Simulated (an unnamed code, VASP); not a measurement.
**One calculation of NiH, two programs**

INCAR

```
SYSTEM = NiH
PREC = Accurate
ENCUT = 520
EDIFF = 1E-7
ISMEAR = -1
SIGMA = 0.05
LREAL = .False.
LASPH = .True.
NELM = 100
ALGO = Normal
ISIF = 2
LWAVE = .False.
LCHARG = .False.
ISPIN = 2
MAGMOM = 1 0
LORBIT = 11
LMAXMIX = 4
GGA = PE
NBANDS = 16
```

File KPOINTS:

```
regular mesh
0
Gamma
  12 12 12
  0 0 0
```

Contents of POSCAR:

```
NiH
1.0
    0.0000000000      1.8508482313      1.8508482313
    1.8508482313      0.0000000000      1.8508482313
    1.8508482313      1.8508482313      0.0000000000
Ni H
1 1
Direct
    0.0000000000      0.0000000000      0.0000000000
    0.5000000000      0.5000000000      0.5000000000
```

Contents of input.yaml:

```yaml
crystal:
  lattice:
    - [0.0, 1.8508482313, 1.8508482313]
    - [1.8508482313, 0.0, 1.8508482313]
    - [1.8508482313, 1.8508482313, 0.0]
  atoms:
    - { symbol: Ni, position: [0.0, 0.0, 0.0], spin: 1.0 }
    - { symbol: H, position: [0.5, 0.5, 0.5] }
hamiltonian:
  xc: pbe
  pseudopotentials: { kind: paw }
magnetization:
  spin_polarized: true
kpoints:
  mp_grid: { grid: [12, 12, 12] }
scf:
  occupations: { method: fermi_dirac, width: 0.05 }
output:
  forces: true
  stress: true
  eigenvalues: true
  write_density: true
  write_potential: true
  elf: true
  volumetric_format: npy
```

Change from the starting cell: volume scaled by 1.02.

Alike in both runs: task single point; functional PBE; k mesh 12 × 12 × 12; occupations fermi-dirac, width 0.05 eV; collinear spin, ferromagnetic start.

|  | VASP | unnamed code |
| --- | --- | --- |
| version | VASP 6.6.1 | unnamed code |
| potentials or method | VASP PAW PBE potentials, release 64 (Ni, H) | unnamed-code PAW |
| plane-wave cutoff (eV) | 520 | 420 |
| valence electrons in the cell | 11 | 19 |

```tsv
	VASP	unnamed code	unnamed code less VASP
gap on the k mesh at the Fermi level (eV)	none	none	-
pressure (GPa)	3.4	3.5	+0.02
net moment per atom (μB)	0.00	0.00	0.000
```

A gap of «none» marks a metal or a gap that the smearing closes. The two sets of potentials don't hold the same shells in valence.

Caveats: the starting moments weren't kept (unnamed code).

Time and hardware:

|  | VASP | unnamed code |
| --- | --- | --- |
| wall time | not given | 3.4 s |
| run on | 1 core | 1 thread |
| processor | Intel Xeon Platinum 8488C (Sapphire Rapids) | Intel Xeon at 2.3 GHz |
| launch command | `mpirun -np 1 vasp_std > vasp.out` | `dft run input.yaml --threads 1 --pin off --max-ram 3584MiB --backend cpu --events-out ev --progress --plain --runs-dir out` |

Each run was timed once on a shared host, so it is rough. A time includes anything else that the run computed. The unnamed code was a development build.
